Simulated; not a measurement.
All numbers below come from an electronic-structure code, DFT PBE, scalar-relativistic, plane waves, PAW.

Levels along Γ–X–P–N–Γ–M–S | S0–Γ | X–R | G–M, in eV from a zero inside the gap, sorted by energy at each point. Points in fractions of the primitive reciprocal vectors: Γ (0.000 0.000 0.000), X (0.000 0.000 0.500), P (0.250 0.250 0.250), N (0.000 0.500 0.000), M (0.500 0.500 -0.500), S (0.370 0.630 -0.370), S0 (-0.370 0.370 0.370), R (-0.239 0.239 0.500), G (0.500 0.500 -0.239).
| point | k (1/Å, with 2π) | band 37 | band 38 | band 39 | band 40 | band 41 | band 42 | band 43 |
| --- | --- | --- | --- | --- | --- | --- | --- | --- |
| Γ | 0.000 | -1.93 | -1.93 | -1.91 | -1.91 | 1.83 | 1.83 | 2.14 |
| - | 0.382 | -2.13 | -2.13 | -2.10 | -1.84 | 1.94 | 2.75 | 3.01 |
| X | 0.765 | -2.43 | -2.18 | -2.11 | -1.83 | 2.06 | 3.62 | 3.67 |
| - | 0.952 | -2.55 | -2.40 | -2.19 | -1.92 | 2.36 | 3.69 | 3.72 |
| P | 1.139 | -2.32 | -2.32 | -2.23 | -2.23 | 3.05 | 3.05 | 3.71 |
| - | 1.409 | -2.44 | -2.44 | -2.21 | -2.21 | 3.15 | 3.15 | 3.65 |
| N | 1.680 | -2.31 | -2.31 | -2.06 | -2.06 | 3.40 | 3.40 | 3.48 |
| - | 2.009 | -2.15 | -2.07 | -2.06 | -1.96 | 2.35 | 2.36 | 2.65 |
| Γ | 2.337 | -1.93 | -1.93 | -1.91 | -1.91 | 1.83 | 1.83 | 2.14 |
| - | 2.712 | -2.19 | -2.13 | -1.95 | -1.95 | 2.25 | 2.71 | 2.71 |
| M | 3.086 | -2.54 | -1.96 | -1.96 | -1.96 | 2.39 | 3.46 | 3.46 |
| - | 3.227 | -2.52 | -2.16 | -2.05 | -1.92 | 2.54 | 3.43 | 3.43 |
| S | 3.368 | -2.55 | -2.46 | -2.18 | -1.92 | 2.90 | 3.33 | 3.33 |
| S0 | 3.368 | -2.55 | -2.46 | -2.18 | -1.92 | 2.90 | 3.33 | 3.33 |
| - | 3.767 | -2.17 | -2.11 | -2.03 | -1.98 | 2.43 | 2.47 | 3.01 |
| Γ | 4.167 | -1.93 | -1.93 | -1.91 | -1.91 | 1.83 | 1.83 | 2.14 |
| X | 4.167 | -2.43 | -2.18 | -2.11 | -1.83 | 2.06 | 3.62 | 3.67 |
| - | 4.350 | -2.50 | -2.33 | -2.26 | -1.90 | 2.30 | 3.60 | 3.63 |
| R | 4.533 | -2.40 | -2.28 | -2.14 | -2.13 | 2.85 | 3.25 | 3.53 |
| G | 4.533 | -2.40 | -2.28 | -2.14 | -2.13 | 2.85 | 3.25 | 3.53 |
| - | 4.733 | -2.51 | -2.28 | -2.08 | -1.95 | 2.67 | 3.33 | 3.46 |
| M | 4.932 | -2.54 | -1.96 | -1.96 | -1.96 | 2.39 | 3.46 | 3.46 |

The cell has space group I4/mcm, 10 atoms and 80 electrons in the valence of the PAW potentials, and holds 3 elements, among them O; it is relaxed at this level.

Cutoff 420 eV, k mesh 6×6×6. No spin polarisation.

Which material gives these bands?

SrZrO$_{3}$, conventional cell a = 5.809 Å, b = 5.809 Å, c = 8.396 Å, α = 90.00°, β = 90.00°, γ = 90.00°. Other compounds weren't ruled out.

It was relaxed from a Materials Project cell.

Wall times with 10 atoms in the input, where recorded: PBE cell relaxation, 59 s; PBE single point, 1.7 min. They ran on one thread of Intel Xeon 6975P-C (Granite Rapids). Launch command: `dft run input.yaml --threads 1 --pin off --max-ram 2560MiB --backend cpu --events-out ev --progress --plain --runs-dir out`. Each time covers all that its run computed. The hosts were shared, and the program was a development build.
